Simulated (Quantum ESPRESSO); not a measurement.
# WSeS in Quantum ESPRESSO: a series of runs, part 2 of 2

Quantum ESPRESSO 7.5. The steps go on from the part before.

## (10) Band structure, LDA

Contents of pw.in:

```
&CONTROL
  calculation = 'scf'
  prefix = 'pwscf'
  outdir = './tmp'
  pseudo_dir = './pseudo'
  tprnfor = .true.
  tstress = .true.
  disk_io = 'low'
/
&SYSTEM
  ibrav = 0
  celldm(1) = 8
  nat = 6
  ntyp = 3
  ecutwfc = 56
  ecutrho = 448
  nbnd = 36
  occupations = 'smearing'
  smearing = 'fd'
  degauss = 0.00367493
/
&ELECTRONS
  conv_thr = 1.2d-09
  electron_maxstep = 120
  mixing_beta = 0.5
/
ATOMIC_SPECIES
W    183.8400 w_lda_v1.2.uspp.F.UPF
Se    78.9710 se_lda_v1.uspp.F.UPF
S     32.0600 s_lda_v1.4.uspp.F.UPF
CELL_PARAMETERS alat
  0.7671888045684   0.0000000000000   0.0000000000000
 -0.3835944022960   0.6644049942647   0.0000000000000
  0.0000000000000   0.0000000000000   5.3794320221998
ATOMIC_POSITIONS crystal
W      0.3333333333    0.6666666667    0.4513228000
W      0.0000000000    0.0000000000    0.1505471500
Se     0.0000000000    0.0000000000    0.3772039400
Se     0.0000000000    0.0000000000    0.5253813700
S      0.3333333333    0.6666666667    0.2181024600
S      0.3333333333    0.6666666667    0.0830462700
K_POINTS automatic
9 9 2 0 0 0
```

Contents of bands.in:

```
&CONTROL
  calculation = 'bands'
  prefix = 'pwscf'
  outdir = './tmp'
  pseudo_dir = './pseudo'
  disk_io = 'low'
  verbosity = 'high'
/
&SYSTEM
  ibrav = 0
  celldm(1) = 8
  nat = 6
  ntyp = 3
  ecutwfc = 56
  ecutrho = 448
  nbnd = 36
  occupations = 'smearing'
  smearing = 'fd'
  degauss = 0.00367493
/
&ELECTRONS
  conv_thr = 1d-08
  electron_maxstep = 120
  mixing_beta = 0.5
  diago_full_acc = .true.
  startingwfc = 'random'
/
ATOMIC_SPECIES
W    183.8400 w_lda_v1.2.uspp.F.UPF
Se    78.9710 se_lda_v1.uspp.F.UPF
S     32.0600 s_lda_v1.4.uspp.F.UPF
CELL_PARAMETERS alat
  0.7671888045684   0.0000000000000   0.0000000000000
 -0.3835944022960   0.6644049942647   0.0000000000000
  0.0000000000000   0.0000000000000   5.3794320221998
ATOMIC_POSITIONS crystal
W      0.3333333333    0.6666666667    0.4513228000
W      0.0000000000    0.0000000000    0.1505471500
Se     0.0000000000    0.0000000000    0.3772039400
Se     0.0000000000    0.0000000000    0.5253813700
S      0.3333333333    0.6666666667    0.2181024600
S      0.3333333333    0.6666666667    0.0830462700
K_POINTS crystal
61
 0.0000000000  0.0000000000  0.0000000000 1
 0.0555555556  0.0000000000  0.0000000000 1
 0.1111111111  0.0000000000  0.0000000000 1
 0.1666666667  0.0000000000  0.0000000000 1
 0.2222222222  0.0000000000  0.0000000000 1
 0.2777777778  0.0000000000  0.0000000000 1
 0.3333333333  0.0000000000  0.0000000000 1
 0.3888888889  0.0000000000  0.0000000000 1
 0.4444444444  0.0000000000  0.0000000000 1
 0.5000000000  0.0000000000  0.0000000000 1
 0.4666666667  0.0666666667  0.0000000000 1
 0.4333333333  0.1333333333  0.0000000000 1
 0.4000000000  0.2000000000  0.0000000000 1
 0.3666666667  0.2666666667  0.0000000000 1
 0.3333333333  0.3333333333  0.0000000000 1
 0.3030303030  0.3030303030  0.0000000000 1
 0.2727272727  0.2727272727  0.0000000000 1
 0.2424242424  0.2424242424  0.0000000000 1
 0.2121212121  0.2121212121  0.0000000000 1
 0.1818181818  0.1818181818  0.0000000000 1
 0.1515151515  0.1515151515  0.0000000000 1
 0.1212121212  0.1212121212  0.0000000000 1
 0.0909090909  0.0909090909  0.0000000000 1
 0.0606060606  0.0606060606  0.0000000000 1
 0.0303030303  0.0303030303  0.0000000000 1
 0.0000000000  0.0000000000  0.0000000000 1
 0.0000000000  0.0000000000  0.5000000000 1
 0.0500000000  0.0000000000  0.5000000000 1
 0.1000000000  0.0000000000  0.5000000000 1
 0.1500000000  0.0000000000  0.5000000000 1
 0.2000000000  0.0000000000  0.5000000000 1
 0.2500000000  0.0000000000  0.5000000000 1
 0.3000000000  0.0000000000  0.5000000000 1
 0.3500000000  0.0000000000  0.5000000000 1
 0.4000000000  0.0000000000  0.5000000000 1
 0.4500000000  0.0000000000  0.5000000000 1
 0.5000000000  0.0000000000  0.5000000000 1
 0.4722222222  0.0555555556  0.5000000000 1
 0.4444444444  0.1111111111  0.5000000000 1
 0.4166666667  0.1666666667  0.5000000000 1
 0.3888888889  0.2222222222  0.5000000000 1
 0.3611111111  0.2777777778  0.5000000000 1
 0.3333333333  0.3333333333  0.5000000000 1
 0.3095238095  0.3095238095  0.5000000000 1
 0.2857142857  0.2857142857  0.5000000000 1
 0.2619047619  0.2619047619  0.5000000000 1
 0.2380952381  0.2380952381  0.5000000000 1
 0.2142857143  0.2142857143  0.5000000000 1
 0.1904761905  0.1904761905  0.5000000000 1
 0.1666666667  0.1666666667  0.5000000000 1
 0.1428571429  0.1428571429  0.5000000000 1
 0.1190476190  0.1190476190  0.5000000000 1
 0.0952380952  0.0952380952  0.5000000000 1
 0.0714285714  0.0714285714  0.5000000000 1
 0.0476190476  0.0476190476  0.5000000000 1
 0.0238095238  0.0238095238  0.5000000000 1
 0.0000000000  0.0000000000  0.5000000000 1
 0.5000000000  0.0000000000  0.5000000000 1
 0.5000000000  0.0000000000  0.0000000000 1
 0.3333333333  0.3333333333  0.0000000000 1
 0.3333333333  0.3333333333  0.5000000000 1
```

Run with:

```bash
$ OMP_NUM_THREADS=1 mpirun -n 2 pw.x -nk 2 -in pw.in > pw.out
$ OMP_NUM_THREADS=1 mpirun -n 2 pw.x -nk 2 -in bands.in > bands.out
```

It converged, with:

```yaml
Free_energy: -6168.0324 eV
Largest_force: 0.355 eV/Å
Band_gap_on_the_k_mesh: 0.80 eV, direct
Band_gap_along_the_path: 0.80 eV, direct
```

Forces on the atoms (eV/Å):
```
W    0.000  0.000 -0.016
W    0.000  0.000  0.014
Se   0.000  0.000  0.273
Se   0.000  0.000 -0.345
S    0.000  0.000 -0.280
S    0.000  0.000  0.355
```

Stress tensor (GPa, compression positive):
```
-3.42  0.00  0.00
 0.00 -3.42  0.00
 0.00  0.00 -2.04
```

Levels at the corners of the path, in eV from the valence-band top:
```csv
point,band 23,band 24,band 25,band 26,band 27,band 28,band 29,band 30
Γ,-1.09,-1.09,-0.65,-0.22,2.06,2.06,2.32,2.32
M,-2.09,-1.52,-1.02,-0.75,1.85,2.32,2.60,2.86
K,-2.79,-2.42,-0.73,0.00,0.80,1.79,2.56,2.90
Γ,-1.09,-1.09,-0.65,-0.22,2.06,2.06,2.32,2.32
A,-1.09,-1.09,-0.65,-0.22,2.06,2.06,2.32,2.32
L,-2.09,-1.52,-1.02,-0.75,1.85,2.32,2.60,2.86
H,-2.79,-2.42,-0.73,0.00,0.80,1.79,2.56,2.90
A,-1.09,-1.09,-0.65,-0.22,2.06,2.06,2.32,2.32
L,-2.09,-1.52,-1.02,-0.75,1.85,2.32,2.60,2.86
M,-2.09,-1.52,-1.02,-0.75,1.85,2.32,2.60,2.86
K,-2.79,-2.42,-0.73,0.00,0.80,1.79,2.56,2.90
H,-2.79,-2.42,-0.73,0.00,0.80,1.79,2.56,2.90
```

Caveat: some levels on the path didn't converge; spin-orbit coupling is left out, which moves the levels of the heavy elements. A hybrid or GW would open this gap; LDA tends to underestimate it.
